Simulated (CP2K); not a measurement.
# How the settings of CP2K move a run on TlCl

Simulated with CP2K 2026.2. This is a test of settings. The cell began as a database structure and was relaxed with r2SCAN+rVV10 in plane waves (unnamed code). All runs are without spin polarisation.

Space group Fm-3m (No. 225), cubic; conventional cell a = 6.360 Å, 32.16 Å³ an atom. Tl has 6 Cl at 3.18 Å; Cl has 6 Tl at 3.18 Å.

The base run uses PBE in the SZV-MOLOPT-SR basis.

```
&GLOBAL
 PROJECT run
 RUN_TYPE ENERGY_FORCE
 PRINT_LEVEL LOW
&END GLOBAL
&FORCE_EVAL
 METHOD QS
 STRESS_TENSOR ANALYTICAL
 &DFT
  BASIS_SET_FILE_NAME BASIS_MOLOPT
  POTENTIAL_FILE_NAME GTH_POTENTIALS
  &QS
   EXTRAPOLATION USE_GUESS
  &END QS
  &MGRID
   CUTOFF 350
   REL_CUTOFF 50
  &END MGRID
  &XC
   &XC_FUNCTIONAL PBE
   &END XC_FUNCTIONAL
  &END XC
  &KPOINTS
   SCHEME MONKHORST-PACK 5 5 5
   SYMMETRY F
   FULL_GRID F
  &END KPOINTS
  &SCF
   ADDED_MOS 8
   EPS_SCF 1e-6
   MAX_SCF 80
   &DIAGONALIZATION
   &END DIAGONALIZATION
   &MIXING
    METHOD BROYDEN_MIXING
    ALPHA 0.3
   &END MIXING
   &SMEAR
    METHOD FERMI_DIRAC
    ELECTRONIC_TEMPERATURE [K] 232
   &END SMEAR
   &PRINT
    &ITERATION_INFO
    &END ITERATION_INFO
   &END PRINT
  &END SCF
  &PRINT
   &BAND_STRUCTURE
    FILE_NAME bands.bs
    ADDED_MOS 6
    &KPOINT_SET
     UNITS B_VECTOR
     SPECIAL_POINT 0.00000000 0.00000000 0.00000000
     NPOINTS 0
    &END KPOINT_SET
    &KPOINT_SET
     UNITS B_VECTOR
     SPECIAL_POINT 0.50000000 0.00000000 0.50000000
     NPOINTS 0
    &END KPOINT_SET
    &KPOINT_SET
     UNITS B_VECTOR
     SPECIAL_POINT 0.62500000 0.25000000 0.62500000
     NPOINTS 0
    &END KPOINT_SET
    &KPOINT_SET
     UNITS B_VECTOR
     SPECIAL_POINT 0.37500000 0.37500000 0.75000000
     NPOINTS 0
    &END KPOINT_SET
    &KPOINT_SET
     UNITS B_VECTOR
     SPECIAL_POINT 0.50000000 0.50000000 0.50000000
     NPOINTS 0
    &END KPOINT_SET
    &KPOINT_SET
     UNITS B_VECTOR
     SPECIAL_POINT 0.50000000 0.25000000 0.75000000
     NPOINTS 0
    &END KPOINT_SET
    &KPOINT_SET
     UNITS B_VECTOR
     SPECIAL_POINT 0.00000000 0.00000000 0.50000000
     NPOINTS 0
    &END KPOINT_SET
   &END BAND_STRUCTURE
  &END PRINT
 &END DFT
 &SUBSYS
  &CELL
   A 4.49716765 0.00000000 0.00000000
   B 2.24858382 3.89466143 0.00000000
   C 2.24858382 1.29822048 3.67192201
  &END CELL
  &COORD
   SCALED
   Tl 0.00000000 -0.00000000 -0.00000000
   Cl 0.50000000 0.50000000 0.50000000
  &END COORD
  &KIND Tl
   BASIS_SET SZV-MOLOPT-SR-GTH
   POTENTIAL GTH-PBE
  &END KIND
  &KIND Cl
   BASIS_SET SZV-MOLOPT-SR-GTH
   POTENTIAL GTH-PBE
  &END KIND
 &END SUBSYS
 &PRINT
  &STRESS_TENSOR
  &END STRESS_TENSOR
  &FORCES
  &END FORCES
 &END PRINT
&END FORCE_EVAL
```

Command: `cp2k.psmp -i run.inp`. It took 3.2 s on 2 threads of Arm Neoverse V1, on a shared host, peak memory 0.23 GiB.

It converged with a gap of 2.10 eV and a pressure of 2.65 GPa (positive in compression). Pressures on CP2K's grid carry noise of some tenths of a GPa.

Each further run moved one setting: CUTOFF (density grid cutoff in Ry); XC_FUNCTIONAL (functional, with the PBE potentials kept); KPOINTS (Monkhorst-Pack mesh); ELECTRONIC_TEMPERATURE (smearing temperature in K); ALPHA (mixing weight). Changes are from the base run, which isn't itself converged in every setting; energies of another Hamiltonian, functional, basis or charge aren't compared, and those at a high electronic temperature are mostly its entropy term. CP2K's gap is over the listed points.

```
                      setting  how it ended  gap change (eV)  energy change (meV/atom)  pressure change (GPa)  time (s)
                 CUTOFF = 200     converged             0.00                       0.1                   0.00       3.1
         XC_FUNCTIONAL = PADE     converged            -0.35                         –                  -3.23       2.9
              KPOINTS = 4x4x4     converged             0.00                      -1.0                  -0.02       3.1
ELECTRONIC_TEMPERATURE = 3000     converged             0.00                      -0.3                   0.00       3.2
                  ALPHA = 0.6     converged             0.00                       0.0                   0.00       2.9
ALPHA = 1.5 (poor on purpose)     converged             0.00                       0.0                   0.00       3.2
```

CUTOFF = 200 changes nothing that matters here. ELECTRONIC_TEMPERATURE = 3000 changes nothing that matters here. ALPHA = 0.6 changes nothing that matters here. ALPHA = 1.5 changes nothing that matters here.

Spin-orbit coupling is left out; in compounds of Pb, Bi, Tl or Hg it can lower a gap by up to about 1 eV, split its edges or invert the bands.
